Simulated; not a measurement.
# GaSb (Immm): reference runs

Aim: a first look at GaSb with PBE, on the cell as given and on a disturbed one.

Program: an electronic-structure code. These are calculated values, not measurements. Logs are shortened: lines on timing, memory, paths and dates and some standing lists are left out, and cuts for length are marked.

## 1. The crystal as given

The structure is orthorhombic, space group Immm (No. 71). The conventional cell has a = 3.112 Å, b = 5.350 Å, c = 5.787 Å, α = 90.00°, β = 90.00°, γ = 90.00°. Sb (site symmetry mmm) is surrounded by 6 Ga at 2.89 to 3.09 Å and 2 Sb at 3.11 Å. Ga (site symmetry mmm) is surrounded by 6 Sb at 2.89 to 3.09 Å and 2 Ga at 3.11 Å.

Measurements of this composition are mostly on another form, of space group No. 216.

## 2. Single point, PBE

input.yaml

```yaml
crystal:
  lattice:
    - [-1.555901, 2.675003, 2.893313]
    - [1.555901, -2.675003, 2.893313]
    - [1.555901, 2.675003, -2.893313]
  atoms:
    - { symbol: Sb, position: [0.5, 0.5, 0.0] }
    - { symbol: Ga, position: [0.0, 0.0, 0.0] }
hamiltonian:
  xc: pbe
  pseudopotentials: { kind: paw }
kpoints:
  mp_grid: { grid: [10, 10, 10] }
scf:
  occupations: { method: fermi_dirac, width: 0.05 }
output:
  forces: true
  stress: true
  eigenvalues: true
  write_density: true
  write_potential: true
  elf: true
  volumetric_format: npy
```

Potentials or basis: built-in PAW.

Started as:

```console
> dft run input.yaml --threads 2 --pin off --max-ram 5120MiB --backend cpu --events-out ev --progress --plain --runs-dir out
```

Output:

```text
Warning: RAYON_NUM_THREADS=2 ignored (pool sized by the plan → 2); use --threads N
Engine: dft, aarch64-unknown-linux-gnu
Pseudopotentials: kind: paw
Pseudopotential: Sb, paw, valence charge 15, recommended cutoff 420 eV (normal), Sb.paw
Pseudopotential: Ga, paw, valence charge 13, recommended cutoff 420 eV (normal), Ga.paw
Functional definition: PBE
  parameter kappa = 0.804
  parameter beta = 0.06672455060314922
  exchange = pbe_x(kappa = kappa, mu = beta*pi^2/3)
  correlation = pbe_c(beta = beta)
Crystal: 2 atoms, lattice volume = 48.168 Å³
Basis set: ecut = 420 eV, 933 PW (Γ), exchange–correlation on 60×60×60 points (8 copies of the dense FFT grid, shifted against one another)
Bands: 18, of which v1, the nominal top of the filled ones, is band 14 counted from 1 (13 counted from 0)
Symmetry: 8 space group operations
Space group: Immm (ITA 71), of the structure as read, at distance tolerance 3.6e-5 Å
k-points: 171 of 1000
Non-local potential: Sb, projectors of the file, l = 0: 2, l = 1: 2, l = 2: 2, l = 3: 2
Non-local potential: Ga, projectors of the file, l = 0: 2, l = 1: 2, l = 2: 3, l = 3: 1
PAW form: soft (Blöchl's): semilocal exchange-correlation on the pseudo side does not see the compensation charge
PAW one-centre angular grid: Sb, 590 points (default); XC on 64 Gauss nodes
PAW one-centre angular grid: Ga, 590 points (default); XC on 64 Gauss nodes
Initial density: superposition of atomic densities (neutral atoms: chi_scale 0, normalization atom), corrected by the library's trained network
Initial wavefunctions: pseudopotential atomic-orbital guess
Functional: x = pbe(κ = 0.804, μ = 0.2195149727645171), c = pbe(β = 0.06672455060314922)
SCF iter   1: F=—  HF=-10267.438835 eV  |F-HF|=—  |Δ(HF+E_count)|=         —  Δρ=8.38e-4  dr2=3.85e-4  ethr=1.77e-3  ⟨swp⟩=5.9  Hψ=15302  notcnv=0
preconditioner: auto → Kerker (q_TF=auto, 2.492 Å⁻¹)  [metal: Δε(μ)=0.031 eV  Ē_g=14.355 eV  σ=0.050 eV  W_gap=0.15  n_scr=16 (ndim 8)  ℏωp=22.7 eV  f_vac=0.000  D(μ)=0.66/eV (n_scr^D=0)]
SCF iter   2: F=—  HF=-10267.437911 eV  |F-HF|=—  |Δ(HF+E_count)|=   9.23e-4  Δρ=5.87e-4  dr2=2.06e-4  ethr=1.38e-6  ⟨swp⟩=2.0  Hψ=6620  notcnv=0
SCF iter   3: F=—  HF=-10267.437897 eV  |F-HF|=—  |Δ(HF+E_count)|=   1.43e-5  Δρ=2.58e-4  dr2=5.41e-5  ethr=7.37e-7  ⟨swp⟩=2.9  Hψ=5651  notcnv=0
SCF iter   4: F=—  HF=-10267.437898 eV  |F-HF|=—  |Δ(HF+E_count)|=   7.74e-7  Δρ=1.53e-4  dr2=7.67e-6  ethr=1.93e-7  ⟨swp⟩=2.1  Hψ=4825  notcnv=0
SCF iter   5: F=—  HF=-10267.437893 eV  |F-HF|=—  |Δ(HF+E_count)|=   4.28e-6  Δρ=1.31e-4  dr2=4.08e-6  ethr=2.74e-8  ⟨swp⟩=2.0  Hψ=4581  notcnv=0
SCF iter   6: F=—  HF=-10267.437892 eV  |F-HF|=—  |Δ(HF+E_count)|=   1.66e-6  Δρ=2.81e-5  dr2=2.24e-7  ethr=1.46e-8  ⟨swp⟩=2.0  Hψ=5465  notcnv=0
SCF iter   7: F=-10267.437892 eV  HF=-10267.437892 eV  |F-HF|=5.62e-10  |Δ(HF+E_count)|=   5.84e-8  Δρ=3.36e-6  dr2=5.03e-9  ethr=3.57e-10  ⟨swp⟩=8.2  Hψ=18853  notcnv=0
SCF 1 converged in 7 iterations: F = -10267.437892 eV  dr2 = 5.03e-9
SCF converged after 7 iterations
Free energy (F): -10267.437892 eV
Harris-Foulkes:  -10267.437892 eV  (|F-HF|=5.62e-10)
Internal energy: -10267.432407 eV  (E = F + TS)
E sigma→0 (E₀):  -10267.435149 eV
Entropy (-TS):   -0.005485 eV (-2.743 meV/atom)
Fermi energy:    9.955801 eV
--- Per-component energies (eV) ---
  E_band       = -197.452544
  E_kinetic    = 321.145408
  E_local      = -3353.356579  (includes V_loc(G=0)·N_el)
  E_nonlocal   = 784.805995
  E_hartree    = 1552.563584
  E_xc         = -207.515233
  E_vxc        = -154.008359  (∫ρ·V_xc dr)
  E_paw        = -6561.497840  (= ΣΔE_a)
  E_vpaw       = -901.167975  (= ΣTr[D̂ρ^β])
  E_aug_tail   = -0.000117  (compensation charges beyond the density's cutoff)
  E_ewald      = -2803.577624
  E_smearing   = -0.005485  (= −TS)
  E_closure    = -0.000000  (closes the sum)
  Σ components = -10267.437892   (vs F -10267.437892, Δ=0.00e0)
--- Forces (eV/Å), atoms counted from 1 ---
  atom   1  Sb     0.00000000     0.00000000     0.00000000
  atom   2  Ga     0.00000000     0.00000000     0.00000000
  max |Σ_I F_I| component: 0.00e0 eV/Å
--- Stress (GPa, compression-positive) ---
        0.939030       0.000000       0.000000
        0.000000      -0.402628       0.000000
        0.000000       0.000000      -0.809020
  P = ⅓ Tr σ = -0.0909 GPa (-0.909 kbar)
--- Band table (eV; the first three rows and the last of 171) ---
  k-point 0: bands = ["-19.1056", "-18.9884", "-18.9736", "-18.9623", "-18.9618", "-4.9495", "-4.8523", "-4.8522", "-4.8371", "-4.8047", "-1.9987", "6.7392", "7.8028", "8.2384", "13.3352", "15.3021", "16.0876", "17.4887"]
  k-point 1: bands = ["-19.0904", "-18.9931", "-18.9781", "-18.9615", "-18.9613", "-4.9348", "-4.8532", "-4.8502", "-4.8444", "-4.8105", "-1.7969", "6.2802", "8.1850", "8.6691", "13.7203", "13.8460", "16.0372", "16.3036"]
  k-point 2: bands = ["-19.0508", "-19.0055", "-18.9900", "-18.9608", "-18.9586", "-4.8969", "-4.8669", "-4.8520", "-4.8454", "-4.8253", "-1.1931", "5.9006", "8.1041", "10.1450", "11.3063", "13.4865", "14.6520", "15.7824"]
  k-point 170: bands = ["-19.1054", "-18.9863", "-18.9711", "-18.9675", "-18.9507", "-4.9453", "-4.9283", "-4.8329", "-4.8237", "-4.7996", "0.4243", "4.0389", "4.8689", "5.1602", "13.2362", "17.1428", "19.5380", "20.2245"]
```

It took 6.2 s on 2 threads of Arm Neoverse V1, shared host; peak memory 0.42 GiB.

What came out:

| Quantity | Value |
| --- | --- |
| Free energy | -10267.4379 eV |
| Pressure | -0.1 GPa |
| Band gap on the k mesh | none (metal or under the smearing width) |

Spin-orbit coupling is left out, which matters for the levels of Sb.

## 3. Single point, PBE (atoms moved at random, drawn with an rms of 0.05 Å)

input.yaml

```yaml
crystal:
  lattice:
    - [-1.555901, 2.675003, 2.893313]
    - [1.555901, -2.675003, 2.893313]
    - [1.555901, 2.675003, -2.893313]
  atoms:
    - { symbol: Sb, position: [0.505447, 0.506954, 0.001434] }
    - { symbol: Ga, position: [0.011388, 0.021702, 0.018711] }
hamiltonian:
  xc: pbe
  pseudopotentials: { kind: paw }
kpoints:
  mp_grid: { grid: [10, 10, 10] }
scf:
  occupations: { method: fermi_dirac, width: 0.05 }
output:
  forces: true
  stress: true
  eigenvalues: true
```

Potentials or basis: built-in PAW.

Started as:

```console
> dft run input.yaml --threads 2 --pin off --max-ram 5120MiB --backend cpu --events-out ev --progress --plain --runs-dir out
```

Output:

```text
Warning: RAYON_NUM_THREADS=2 ignored (pool sized by the plan → 2); use --threads N
Engine: dft, aarch64-unknown-linux-gnu
Pseudopotentials: kind: paw
Pseudopotential: Sb, paw, valence charge 15, recommended cutoff 420 eV (normal), Sb.paw
Pseudopotential: Ga, paw, valence charge 13, recommended cutoff 420 eV (normal), Ga.paw
Functional definition: PBE
  parameter kappa = 0.804
  parameter beta = 0.06672455060314922
  exchange = pbe_x(kappa = kappa, mu = beta*pi^2/3)
  correlation = pbe_c(beta = beta)
Crystal: 2 atoms, lattice volume = 48.168 Å³
Basis set: ecut = 420 eV, 933 PW (Γ), exchange–correlation on 60×60×60 points (8 copies of the dense FFT grid, shifted against one another)
Bands: 18, of which v1, the nominal top of the filled ones, is band 14 counted from 1 (13 counted from 0)
[... 35 lines left out ...]
  E_vxc        = -154.010889  (∫ρ·V_xc dr)
  E_paw        = -6561.499605  (= ΣΔE_a)
  E_vpaw       = -901.170823  (= ΣTr[D̂ρ^β])
  E_aug_tail   = -0.000117  (compensation charges beyond the density's cutoff)
  E_ewald      = -2803.447742
  E_smearing   = -0.005518  (= −TS)
  E_closure    = -0.000000  (closes the sum)
  Σ components = -10267.437532   (vs F -10267.437532, Δ=0.00e0)
--- Forces (eV/Å), atoms counted from 1 ---
  atom   1  Sb    -0.00464066     0.02717931     0.03060415
  atom   2  Ga     0.00464135    -0.02718055    -0.03060401
  max |Σ_I F_I| component: 1.24e-6 eV/Å
--- Stress (GPa, compression-positive) ---
        0.954033       0.022231      -0.000892
        0.022231      -0.375081       0.001038
       -0.000892       0.001038      -0.814739
  P = ⅓ Tr σ = -0.0786 GPa (-0.786 kbar)
--- Band table (eV; the first three rows and the last of 504) ---
  k-point 0: bands = ["-19.1059", "-18.9886", "-18.9738", "-18.9625", "-18.9620", "-4.9495", "-4.8524", "-4.8522", "-4.8371", "-4.8047", "-1.9996", "6.7393", "7.8024", "8.2397", "13.3319", "15.3015", "16.0891", "17.4928"]
  k-point 1: bands = ["-19.0907", "-18.9933", "-18.9784", "-18.9617", "-18.9615", "-4.9348", "-4.8533", "-4.8502", "-4.8444", "-4.8106", "-1.7978", "6.2800", "8.1861", "8.6689", "13.7172", "13.8446", "16.0396", "16.3040"]
  k-point 2: bands = ["-19.0510", "-19.0058", "-18.9902", "-18.9609", "-18.9588", "-4.8969", "-4.8669", "-4.8521", "-4.8454", "-4.8254", "-1.1940", "5.9000", "8.1049", "10.1450", "11.3046", "13.4885", "14.6505", "15.7858"]
  k-point 503: bands = ["-19.1057", "-18.9865", "-18.9714", "-18.9677", "-18.9509", "-4.9453", "-4.9284", "-4.8329", "-4.8237", "-4.7997", "0.4231", "4.0351", "4.8703", "5.1634", "13.2386", "17.1286", "19.5375", "20.2288"]
```

Run time: 23 s. Hardware: 2 threads of Arm Neoverse V1, shared host; peak memory 0.7 GiB.

What came out:

| Property | Result |
| --- | --- |
| Free energy | -10267.4375 eV |
| Pressure | -0.1 GPa |
| Largest force | 0.041 eV/Å |
| Band gap on the k mesh | none (metal or under the smearing width) |

Forces on the atoms (eV/Å):
```
Sb  -0.005  0.027  0.031
Ga   0.005 -0.027 -0.031
```

Stress tensor (GPa, compression positive):
```
 0.95  0.02  0.00
 0.02 -0.38  0.00
 0.00  0.00 -0.81
```

The run has no spin-orbit coupling, so splittings on Sb are missing.
